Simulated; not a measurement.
**CrCuSe₂ (R3m): the held moment from field and pressure**

```
Cr Cu Se
1.0
     1.83800    1.06117    6.45667
    -1.83800    1.06117    6.45667
     0.00000   -2.12234    6.45667
Cr Cu Se
1 1 2
Direct
  0.00000 0.00000 0.00000
  0.14400 0.14400 0.14400
  0.26100 0.26100 0.26100
  0.73900 0.73900 0.73900
```

The source of the geometry is a structure as deposited in COD; atoms and cell stay fixed.

Functional, mesh and filling: LDA, 8×8×8 k mesh, Fermi–Dirac smearing of 0.05 eV. PAW means the program on its default frozen-core files. Site moments are integrated in spheres about the atoms. Start moments (μB): Cr1 3.

The free run ends with 2.99 μB per cell. Further runs hold the cell's moment M by two Fermi levels; B is half their difference over μB, positive where the field raises M. Some of them:

```json
{"M (μB/cell)": "1.20", "B (T)": "-5242", "ΔF over the free run (meV/cell)": "559.9", "pressure (GPa)": "-10.4"}
{"M (μB/cell)": "1.79", "B (T)": "-6597", "ΔF over the free run (meV/cell)": "352.8", "pressure (GPa)": "-9.3"}
{"M (μB/cell)": "2.69", "B (T)": "-4068", "ΔF over the free run (meV/cell)": "46.0", "pressure (GPa)": "-6.9"}
```

Task: Another run of the series gave B (T) = 15425, ΔF over the free run (meV/cell) = 540.5, pressure (GPa) = -3.7. Which moment was held?
A. 2.39
B. 3.44
C. 0.60
D. 3.89

Result: D. M (μB/cell) = 3.89.

Task: Another run of the series gave B (T) = -5690, ΔF over the free run (meV/cell) = 131.5, pressure (GPa) = -7.8. Which moment was held?
A. 3.44
B. 2.39
C. 3.89
D. 0.60

Result: B. M (μB/cell) = 2.39.

The whole series:

| M (μB/cell) | B (T) | ΔF over the free run (meV/cell) | pressure (GPa) |
| --- | --- | --- | --- |
| 0.60 | -4339 | 729.2 | -10.9 |
| 1.20 | -5242 | 559.9 | -10.4 |
| 1.79 | -6597 | 352.8 | -9.3 |
| 2.39 | -5690 | 131.5 | -7.8 |
| 2.69 | -4068 | 46.0 | -6.9 |
| 3.44 | 11306 | 189.3 | -5.0 |
| 3.89 | 15425 | 540.5 | -3.7 |

The PAW files were made with PBE; the program remakes their cores once for the run's functional and then keeps them frozen. The runs typed with the search for lower states off end where their start leads. These are results for the start and cell typed. The real compound can order otherwise, in a larger cell, or not at all, since semilocal functionals at zero temperature often overstate magnetism.

Run times: 8 timed runs behind this (inputs of 4 atoms) took 23 to 40 s of wall time each (median 24 s), on 2 threads of Arm Neoverse V2. Launch command: `dft run input.yaml --threads 2 --pin off --max-ram 6144MiB --backend cpu --events-out ev --progress --plain --runs-dir out`. The hosts were shared with other jobs. The program was a development build.
